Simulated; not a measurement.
A run of the program:

Contents of input.yaml:

```yaml
crystal:
  lattice:
    - [0.0, 2.223, 2.223]
    - [2.223, 0.0, 2.223]
    - [2.223, 2.223, 0.0]
  atoms:
    - { symbol: Ta, position: [0.0, 0.0, 0.0] }
    - { symbol: C, position: [0.5, 0.5, 0.5] }
kpoints:
  mp_grid: { grid: [10, 10, 10] }
  band_path:
    path:
      - [0.0, 0.0, 0.0]
      - [0.5, 0.0, 0.5]
      - [0.5, 0.25, 0.75]
      - [0.375, 0.375, 0.75]
      - [0.0, 0.0, 0.0]
      - [0.5, 0.5, 0.5]
      - [0.625, 0.25, 0.625]
      - [0.5, 0.25, 0.75]
    npoints: 10
scf:
  occupations: { method: fermi_dirac, width: 0.05 }
hamiltonian:
  xc: lda
  pseudopotentials: { kind: all_electron, lapw: { basis_error: 0.001 } }
output:
  forces: true
  stress: true
  eigenvalues: true
```

Potentials or basis: all-electron LAPW, scalar-relativistic.

The run is started by

```sh
$ dft run input.yaml --threads 1 --pin off --max-ram 3072MiB --backend cpu --events-out ev --progress --plain --runs-dir out
```

Hardware: 1 thread of Arm Neoverse V1, on a shared host.

**Question.** Estimate the wall time of this run.

**Answer.** It took 16 s on 1 thread of Arm Neoverse V1 (shared host), peak memory 0.32 GiB. Counts: scf iterations 8, plane waves 307, k points 47, bands 30.
